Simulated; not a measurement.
**CaTl: computed properties**

The calculation used DFT PBE, scalar-relativistic, plane waves, PAW.

Settings: cutoff 420 eV, Γ-centred mesh 12×12×12 on the computed 2-atom cell, Gaussian smearing of 0.10 eV; no spin polarisation.

The structure is relaxed at this level of theory with its symmetry kept. Whether it is the stable form of this composition wasn't checked.

```cif
data_structure
_symmetry_space_group_name_H-M 'Pm-3m'
_symmetry_Int_Tables_number 221
_cell_length_a 3.8998
_cell_length_b 3.8998
_cell_length_c 3.8998
_cell_angle_alpha 90.000
_cell_angle_beta 90.000
_cell_angle_gamma 90.000
_cell_volume 59.31
loop_
_atom_site_label
_atom_site_type_symbol
_atom_site_symmetry_multiplicity
_atom_site_Wyckoff_symbol
_atom_site_fract_x
_atom_site_fract_y
_atom_site_fract_z
_atom_site_occupancy
Ca1 Ca 1 a 0.00000 0.00000 0.00000 1
Tl1 Tl 1 b 0.50000 0.50000 0.50000 1
```

```
Space group                                                       : Pm-3m (No. 221)
Volume per atom                                                   : 29.66 Å³
Formation energy from the elements' standard states (uncorrected) : -0.442 eV/atom
Kohn–Sham band gap                                                : none (metal)
Density of states at the Fermi level                              : 1.04 states/eV per cell
Löwdin character within 0.5 eV of the Fermi level                 : Tl 6p 74 %, unprojected 18 %
Bader charges (e)                                                 : Ca (1 in the cell) 1.26, Tl (1 in the cell) -1.26
```

Spin-orbit coupling is left out, which matters for the bands of heavy elements.

Timing: 3 timed runs behind this needed 4 to 17 s of wall time each, on one thread of Arm Neoverse V2 (where recorded). For example: PBE single point, 17 s. Launch command of the longest: `dft run input.yaml --threads 1 --pin off --max-ram 2560MiB --backend cpu --events-out ev --progress --plain --runs-dir out`. Some hosts were shared, and the program was a development build.
